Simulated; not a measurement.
**Pt: the effect of functional**

The system is Pt.

```
CELL_PARAMETERS angstrom
2.70431 0.00000 0.00000
-1.35215 2.34200 0.00000
0.00000 0.00000 4.69431
ATOMIC_POSITIONS crystal
Pt 0.33333 0.66667 0.25000
Pt 0.66667 0.33333 0.75000
```

This isn't the form of Pt at room conditions, which is fcc.

The cell isn't the ideal one: volume scaled by 0.94.

Alike in all runs:

| Property | Result |
| --- | --- |
| Program | unnamed code |
| Task | single point |
| Potentials or basis | all-electron LAPW, scalar-relativistic |
| Cutoff | 287 eV (chosen from the basis error) |
| Basis error allowed | 0.001 eV/atom |
| k mesh | 11 × 11 × 6 |
| Occupations | fermi-dirac, width 0.05 eV |
| Spin | no spin polarisation |

Task: One run gave: pressure 5.7 GPa. Which functional did it use?
A. r2SCAN
B. LDA
C. PBEsol

Result: C.

| functional | pressure (GPa) |
| --- | --- |
| LDA | 0.2 |
| PBEsol | 5.7 |
| r2SCAN | 10.9 |

Runs at the PBE level aren't shown here.

Wall-clock times with 2 atoms in the input: LDA single point, 40 s; PBEsol single point, 45 s; r2SCAN single point, 47 s. They ran on one thread of Intel Xeon at 2.7 GHz. This isn't a like-for-like benchmark. The hosts were shared with other jobs. The program was a development build.
